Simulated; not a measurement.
Input and command of a calculation (plane waves; scalar-relativistic PAW potentials unless the input names others):

```yaml
crystal:
  lattice:
    - [4.5246896862, 0.0, 0.0]
    - [0.0, 4.5246896862, 0.0]
    - [0.0, 0.0, 9.8613795535]
  atoms:
    - { symbol: Sn, position: [0.5, 0.0, 0.3713940265] }
    - { symbol: Sn, position: [0.0, 0.5, 0.6286059735] }
    - { symbol: Se, position: [0.5, 0.0, 0.6150878825] }
    - { symbol: Se, position: [0.0, 0.5, 0.3849121175] }
basis:
  ecutwfc: 500
kpoints:
  mp_grid: { grid: [1, 1, 1] }
hamiltonian:
  xc: r2scan
scf:
  occupations: { method: gaussian, width: 0.05 }
  max_iter: 60
output:
  forces: true
  eigenvalues: true
  stress: true
```

```bash
dft run input.yaml --threads 1 --pin off --max-ram 2560MiB --backend cpu --events-out ev --progress --plain --runs-dir out
```

Abridged log:
```
Basis set: ecut = 500 eV, 5135 PW (Γ), exchange–correlation on 144×144×288 points (64 copies of the dense FFT grid, shifted against one another)
Bands: 36, of which v1, the nominal top of the filled ones, is band 30 counted from 1 (29 counted from 0)
Symmetry: 16 space group operations
k-points: 1
SCF iter   1: F=—  HF=-23033.266972 eV  |F-HF|=—  |Δ(HF+E_count)|=         —  Δρ=1.19e-2  dr2=5.68e-1  dr2_τ=2.70e-2  ethr=1.77e-3  ⟨swp⟩=7.0  Hψ=148  notcnv=0
SCF iter   2: F=—  HF=-23033.177324 eV  |F-HF|=—  |Δ(HF+E_count)|=   8.96e-2  Δρ=4.28e-3  dr2=5.18e-2  dr2_τ=3.56e-3  ethr=9.47e-4  ⟨swp⟩=3.0  Hψ=59  notcnv=0  defer=1
SCF iter   3: F=—  HF=-23033.193060 eV  |F-HF|=—  |Δ(HF+E_count)|=   1.57e-2  Δρ=2.10e-3  dr2=1.26e-2  dr2_τ=1.99e-4  ethr=8.64e-5  ⟨swp⟩=4.0  Hψ=71  notcnv=0
automatic band count: iteration 3 solves 35 bands in place of 36: the levels show a gap, and the empty bands left out lie too high to hold charge; the band table lists the bands solved (type scf.n_extra_bands for more)
SCF iter   4: F=—  HF=-23033.200702 eV  |F-HF|=—  |Δ(HF+E_count)|=   7.64e-3  Δρ=5.77e-4  dr2=1.19e-3  dr2_τ=3.43e-5  ethr=2.09e-5  ⟨swp⟩=2.0  Hψ=50  notcnv=0
SCF iter   5: F=—  HF=-23033.201097 eV  |F-HF|=—  |Δ(HF+E_count)|=   3.96e-4  Δρ=1.12e-4  dr2=3.66e-5  dr2_τ=1.81e-6  ethr=1.98e-6  ⟨swp⟩=3.0  Hψ=77  notcnv=0
SCF iter   6: F=—  HF=-23033.201087 eV  |F-HF|=—  |Δ(HF+E_count)|=   9.71e-6  Δρ=4.25e-5  dr2=3.29e-6  dr2_τ=9.38e-8  ethr=6.10e-8  ⟨swp⟩=2.0  Hψ=55  notcnv=0
SCF iter   7: F=-23033.201101 eV  HF=-23033.201100 eV  |F-HF|=6.59e-7  |Δ(HF+E_count)|=   1.25e-5  Δρ=5.92e-6  dr2=9.26e-8  dr2_τ=2.55e-9  ethr=1.67e-10  ⟨swp⟩=7.0  Hψ=177  notcnv=0
SCF 1 converged in 7 iterations: F = -23033.201101 eV  dr2 = 9.26e-8
SCF converged after 7 iterations
Free energy (F): -23033.201101 eV
Harris-Foulkes:  -23033.201100 eV  (|F-HF|=6.59e-7)
Internal energy: -23033.201101 eV  (E = F + TS)
E sigma→0 (E₀):  -23033.201101 eV
Fermi energy:    3.649840 eV
--- Forces (eV/Å), atoms counted from 1 ---
  atom   1  Sn     0.00000000     0.00000000    -2.43911075
  atom   2  Sn     0.00000000     0.00000000     2.43911075
  atom   3  Se     0.00000000     0.00000000     4.42529633
  atom   4  Se     0.00000000     0.00000000    -4.42529633
--- Stress (GPa, compression-positive) ---
        0.522553       0.000000       0.000000
        0.000000       0.522553       0.000000
        0.000000       0.000000      12.701875
  P = ⅓ Tr σ = 4.5823 GPa (45.823 kbar)
```

Problem. What should be changed?

Solution. The fault is one k-point for a small cell (kpoints.mp_grid.grid: [8, 8, 4] → [1, 1, 1], the first being the value of the sound run). Setting it back cures it. The run converged all the same, with an energy at zero smearing 273 meV/atom above the reference's, pressure 4.58 GPa, largest force 4.425 eV/Å, gap on the mesh 3.46 eV, so convergence alone doesn't show that an input is right. A reference run from the same start on usual settings converged with pressure 1.69 GPa, largest force 2.481 eV/Å, gap on the mesh 1.71 eV.

The run took 4.1 s on 1 thread of Intel(R) Xeon(R) Platinum 8488C (Sapphire Rapids), on a shared host, peak memory 0.76 GiB.